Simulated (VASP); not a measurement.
ZnGaAsSe (database structure), PBE single-point calculation: VASP's output and the unnamed code's

POSCAR

```
Zn Ga As Se
 1.0000000000000000
     2.0015706006077667    1.1556073250629346    6.5666964616347530
    -2.0015706006077667    1.1556073250629346    6.5666964616347530
    -0.0000000000000000   -2.3112146501258692    6.5666964616347530
 Zn  Ga  As  Se
   1   1   1   1
Cartesian
  0.0000000000000000  0.0000000000000000  0.0439261065024755
 -0.0000000000000000  0.0000000000000001  9.8166579899416089
 -0.0000000000000000  0.0000000000000000  2.4734868678624071
 -0.0000000000000001  0.0000000000000001 12.2910604669132244
```

VASP ran with the recommended PBE PAW datasets (36 valence electrons in the cell).

From OUTCAR

```
k-points           NKPTS =     65   k-points in BZ     NKDIM =     65   number of bands    NBANDS=     26

   NELECT =      36.0000    total number of electrons

   dimension x,y,z NGX =    54 NGY =   54 NGZ =   54
   dimension x,y,z NGXF=   108 NGYF=  108 NGZF=  108

  energy-cutoff  :      520.00
  volume of cell :       91.13
      direct lattice vectors                 reciprocal lattice vectors
     2.001570601  1.155607325  6.566696462     0.249803829  0.144224308  0.050761191
    -2.001570601  1.155607325  6.566696462    -0.249803829  0.144224308  0.050761191
     0.000000000 -2.311214650  6.566696462     0.000000000 -0.288448616  0.050761191

 k-points in reciprocal lattice and weights: KPOINTS created by Atomic Simulation Env
   0.00000000  0.00000000  0.00000000       0.002
   0.12500000  0.00000000  0.00000000       0.012
   0.25000000  0.00000000  0.00000000       0.012
   0.37500000  0.00000000  0.00000000       0.012
   0.50000000  0.00000000  0.00000000       0.006
   0.12500000  0.12500000  0.00000000       0.012
   0.25000000  0.12500000  0.00000000       0.023
   0.37500000  0.12500000  0.00000000       0.023
   ...

 E-fermi :   3.2263

 k-point     1 :       0.0000    0.0000    0.0000
  band No.  band energies     occupation
      1     -11.8848      2.00000
      2     -11.7578      2.00000
      3     -11.7578      2.00000
      4     -11.7010      2.00000
      5     -11.7010      2.00000
      6     -10.6694      2.00000
      7      -8.5486      2.00000
      8      -4.0858      2.00000
      9      -4.0858      2.00000
     10      -3.8870      2.00000
     11      -3.7970      2.00000
     12      -3.7970      2.00000
     13      -3.1947      2.00000
     14       1.5976      2.00000
     15       1.5976      2.00000
     16       2.6959      2.00000
     17       2.8281      2.00000
     18       2.8281      2.00000
     19       3.5993      0.00000
     20       4.4853      0.00000
     21       7.2477      0.00000
     22       7.2477      0.00000
     23       7.3718      0.00000
     24       8.5191      0.00000
     25       8.5191      0.00000
     26      11.0269      0.00000

 k-point     2 :       0.1250    0.0000    0.0000
  band No.  band energies     occupation
      1     -11.8792      2.00000
      2     -11.7679      2.00000
      3     -11.7547      2.00000
      4     -11.7027      2.00000
      5     -11.6995      2.00000
      6     -10.5798      2.00000
      7      -8.4320      2.00000
      8      -4.0800      2.00000
      9      -4.0684      2.00000
     10      -3.8886      2.00000
     11      -3.8023      2.00000
     12      -3.7968      2.00000
     13      -3.0762      2.00000
     14       0.7189      2.00000
     15       1.3027      2.00000
     16       1.4335      2.00000
     17       2.4706      2.00000
     18       2.4912      2.00000
     19       4.8175      0.00000
     20       5.3646      0.00000
     21       7.0310      0.00000
     22       7.7722      0.00000
     23       7.7871      0.00000
     24       8.1237      0.00000
     25       8.9444      0.00000
     26      11.2479      0.00000

 k-point     3 :       0.2500    0.0000    0.0000
  band No.  band energies     occupation
      1     -11.8668      2.00000
      2     -11.7894      2.00000
      3     -11.7485      2.00000
      4     -11.7068      2.00000
      5     -11.6947      2.00000
      6     -10.3521      2.00000
      7      -8.1083      2.00000
      8      -4.0613      2.00000
      9      -4.0287      2.00000
     10      -3.8739      2.00000
     11      -3.8112      2.00000
     12      -3.7919      2.00000
     13      -2.8705      2.00000
     14      -0.5324      2.00000
     15      -0.3418      2.00000
     16       1.0923      2.00000
     17       1.8374      2.00000
     18       1.8503      2.00000
     19       5.4982      0.00000
     20       5.9787      0.00000
     21       6.8934      0.00000
     22       8.4710      0.00000
     23       8.8504      0.00000
     24       8.8659      0.00000
     25       9.9921      0.00000
     26      10.5759      0.00000

 ...

  Total        1.5222793      1.5222793      1.5387358      0.0000000      0.0000000      0.0000000
  in kB       26.7624291     26.7624291     27.0517433      0.0000000      0.0000000      0.0000000
  external PRESSURE =      26.8588672 kB  Pullay stress =       0.0000000 kB

 POSITION                                       TOTAL-FORCE (eV/Angst)
 -----------------------------------------------------------------------------------
      0.00000      0.00000      0.04393         0.000000      0.000000     -0.021099
      0.00000      0.00000      9.81666         0.000000     -0.000000      0.023356
      0.00000      0.00000      2.47349         0.000000     -0.000000     -0.042466
      0.00000      0.00000     12.29106         0.000000      0.000000      0.040209
 -----------------------------------------------------------------------------------
    total drift:                                0.000000      0.000000     -0.001262

  FREE ENERGIE OF THE ION-ELECTRON SYSTEM (eV)
  ---------------------------------------------------
  free  energy   TOTEN  =       -14.1943855364 eV

  energy  without entropy=      -14.1943855364  energy(sigma->0) =      -14.19438554
```

Each program uses its own PAW datasets. VASP's cell holds 36 valence electrons and the unnamed code's 56. The unnamed code's stress includes a Pulay correction; VASP's doesn't.

Q: What does the unnamed code give for the same cell and level of theory?

A: gap between bands v and c 0.77 eV; least direct gap 0.77 eV; pressure 2.5 GPa; largest force 0.05 eV/Å.

The unnamed code printed

```
SCF 1 converged in 7 iterations: F = -17429.286831 eV  dr2 = 8.84e-8
  greatest PAW one-centre occupation: 1.000 electrons in one spin orbital (limit 2), on the Se atom at site 3 (counted from 0), in its partial waves of l = 2
NSCF: frozen V_eff on 8 k-points
SCF converged after 7 iterations
Free energy (F): -17429.286831 eV
Harris-Foulkes:  -17429.286831 eV  (|F-HF|=1.17e-7)
Internal energy: -17429.286831 eV  (E = F + TS)
E sigma→0 (E₀):  -17429.286831 eV
Fermi energy:    7.907308 eV
--- Per-component energies (eV) ---
  E_band       = -697.230732
  E_kinetic    = 469.330759
  E_local      = -8320.293468  (includes V_loc(G=0)·N_el)
  E_nonlocal   = -227.804881
  E_hartree    = 4013.203572
  E_xc         = -389.934559
  E_vxc        = -287.718710  (∫ρ·V_xc dr)
  E_paw        = -7563.291225  (= ΣΔE_a)
  E_vpaw       = -357.143527  (= ΣTr[D̂ρ^β])
  E_aug_tail   = -0.001030  (compensation charges beyond the density's cutoff)
  E_ewald      = -5410.495998
  E_smearing   = -0.000000  (= −TS)
  E_closure    = -0.000000  (closes the sum)
  Σ components = -17429.286831   (vs F -17429.286831, Δ=0.00e0)
--- Forces (eV/Å), atoms counted from 1 ---
  atom   1  Zn     0.00000000    -0.00000000    -0.02127670
  atom   2  Ga     0.00000000     0.00000000     0.02340139
  atom   3  As     0.00000000    -0.00000000    -0.04849845
  atom   4  Se     0.00000000     0.00000000     0.04644779
  max |Σ_I F_I| component: 7.40e-5 eV/Å
--- Stress (GPa, compression-positive) ---
        2.464088       0.000000       0.000000
        0.000000       2.464088       0.000000
        0.000000       0.000000       2.488006
  P = ⅓ Tr σ = 2.4721 GPa (24.721 kbar)
--- Band table (eV; the first three rows and the last of 65) ---
  k-point 0: bands = ["-39.9187", "-39.9065", "-39.9065", "-39.8787", "-39.8787", "-27.2584", "-27.2584", "-27.2265", "-27.2265", "-27.2257", "-7.1811", "-7.0522", "-7.0522", "-6.9960", "-6.9960", "-5.9815", "-3.8672", "0.6159", "0.6159", "0.8157", "0.9065", "0.9065", "1.4965", "6.2882", "6.2882", "7.3825", "7.5139", "7.5139", "8.2823", "9.1770", "11.9433", "11.9433", "12.0694"]
  k-point 1: bands = ["-39.9187", "-39.9065", "-39.9065", "-39.8787", "-39.8787", "-27.2585", "-27.2582", "-27.2266", "-27.2266", "-27.2256", "-7.1754", "-7.0625", "-7.0491", "-6.9977", "-6.9946", "-5.8918", "-3.7509", "0.6217", "0.6334", "0.8140", "0.9011", "0.9067", "1.6152", "5.4103", "5.9904", "6.1243", "7.1576", "7.1778", "9.5021", "10.0546", "11.7257", "12.4676", "12.4821"]
  k-point 2: bands = ["-39.9186", "-39.9066", "-39.9065", "-39.8787", "-39.8786", "-27.2585", "-27.2577", "-27.2268", "-27.2266", "-27.2254", "-7.1628", "-7.0844", "-7.0429", "-7.0019", "-6.9897", "-5.6640", "-3.4278", "0.6404", "0.6732", "0.8289", "0.8916", "0.9116", "1.8211", "4.1582", "4.3504", "5.7837", "6.5253", "6.5378", "10.1863", "10.6707", "11.5870", "13.1614", "13.5420"]
  k-point 64: bands = ["-39.9187", "-39.9065", "-39.9065", "-39.8787", "-39.8787", "-27.2584", "-27.2584", "-27.2266", "-27.2266", "-27.2257", "-7.1833", "-7.0522", "-7.0522", "-6.9960", "-6.9960", "-5.8672", "-4.1453", "0.5605", "0.6141", "0.6141", "0.9067", "0.9067", "3.6275", "4.0039", "6.4714", "6.4714", "7.2009", "7.2009", "9.0867", "9.9917", "12.3202", "12.3202", "13.4307"]
```

Cost: the PBE single point behind this (4 atoms in its input) needed 7.2 min of wall time on one MPI rank of Intel Xeon Platinum 8488C. Command: `mpirun -np 1 vasp_std`. The host was shared with other jobs.
